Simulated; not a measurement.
# Does relaxation matter for the field gradients of HgF2 with sulfur replacing F?

Start: a supercell of HgF2 (fluorite type, Fm-3m) built from an entry of the Crystallography Open Database (COD), with all atoms left at the host's positions.

Space group F-43m (No. 216); a = 11.0800 Å.

```csv
site,Wyckoff,site symmetry,x,y,z
Hg1,16e,.3m,0.3750,0.1250,0.3750
Hg4,16e,.3m,0.8750,0.8750,0.6250
S,4a,-43m,0.5000,0.0000,0.5000
F10,24g,2.mm,0.7500,0.0000,0.7500
F16,4b,-43m,0.0000,0.5000,0.0000
F17,4d,-43m,0.7500,0.7500,0.7500
F18,24f,2.mm,0.0000,0.7500,0.0000
F24,4c,-43m,0.2500,0.2500,0.2500
```

One atom of each set is listed; the run and its k-mesh use a cell of 24 atoms with edges of 7.83, 7.83, 7.83 Å.

Level of theory: DFT, PBE, plane waves and PAW, scalar-relativistic, 420 eV cutoff, Γ-centred 3×3×3 k-points, Fermi–Dirac smearing 0.01 eV, cell charge -1.

The largest force at the start is 1.3 eV/Å. Relaxing the ions at fixed cell moves them by 0.163 Å at most (atom 19, F) and 0.082 Å rms.

```json
{"site": "Hg1", "moved (Å)": "0.022", "first shell before": "7 F at 2.40 Å, 1 S at 2.40 Å", "first shell after": "4 F at 2.38 Å, 1 S at 2.42 Å; also 3 F at 2.50 Å", "V_zz before (10²¹ V/m²)": "-9.23", "η before": "0.00"}
{"site": "Hg4", "moved (Å)": "0.005", "first shell before": "8 F at 2.40 Å", "first shell after": "8 F at 2.31–2.41 Å", "V_zz before (10²¹ V/m²)": "0.48", "η before": "0.00"}
{"site": "S", "moved (Å)": "0.000", "first shell before": "4 Hg at 2.40 Å", "first shell after": "4 Hg at 2.42 Å", "V_zz before (10²¹ V/m²)": "0.00", "η before": "–"}
{"site": "F10", "moved (Å)": "0.013", "first shell before": "4 Hg at 2.40 Å", "first shell after": "4 Hg at 2.38–2.41 Å", "V_zz before (10²¹ V/m²)": "-1.46", "η before": "0.56"}
{"site": "F18", "moved (Å)": "0.163", "first shell before": "4 Hg at 2.40 Å", "first shell after": "4 Hg at 2.31–2.50 Å", "V_zz before (10²¹ V/m²)": "2.00", "η before": "0.01"}
```

**Question.** How do the gradients change?

**Answer.** 

```
site  V_zz after  η after  change of V_zz
 Hg1      -11.79     0.00           -2.56
 Hg4        1.01     0.00           +0.53
   S        0.00        –            0.00
 F10        1.29     0.47               –
 F18        4.47     0.05           +2.47
```

The largest change of V_zz along a kept axis is on Hg1, from -9.23 to -11.79. In per cent, |V_zz| changes by +28 on Hg (all sites that start above 2). On F10 the largest principal value lies along another axis in the second run, so the two V_zz can't be compared directly. Other sites without a gradient aren't listed. The electronic state changes along with the positions (a gap opens), so the changes aren't those of geometry alone.

The defect repeats with the cell of 24 atoms, so it feels its images: sites between two images don't show the values beside a lone defect, and zeros or small values of η there can come from the images' arrangement. A uniform background compensates the cell's charge. Spin–orbit coupling is left out, which by the program's warning shifts gradients at and beside heavy atoms such as Hg by some per cent, and by up to a factor of two. The cell keeps the host's lattice, where the PBE pressure is 11 GPa (in a charged cell this depends on the convention for the mean potential).
Before: The run isn't spin-polarised, and a state with spin may lie lower. The defect cell has no gap above 0.1 eV on its mesh, so the values can hang on the smearing and the k-mesh. The neighbours have not yet relaxed around the defect (largest force 1.3 eV/Å), so a real crystal will differ.
After: The relaxation keeps the site symmetry -43m of the start, so the impurity can't leave its site; a start off the site could end lower.

Timing: of two timed runs behind this (inputs of 24 atoms), the shorter needed 49 s of wall time and the longer 1.9 min, on one thread of Arm Neoverse V1. Launch command: `dft run input.yaml --threads 1 --pin off --max-ram 3072MiB --backend cpu --events-out ev --progress --plain --runs-dir out`. The machines were shared with other jobs. The program was a development build.
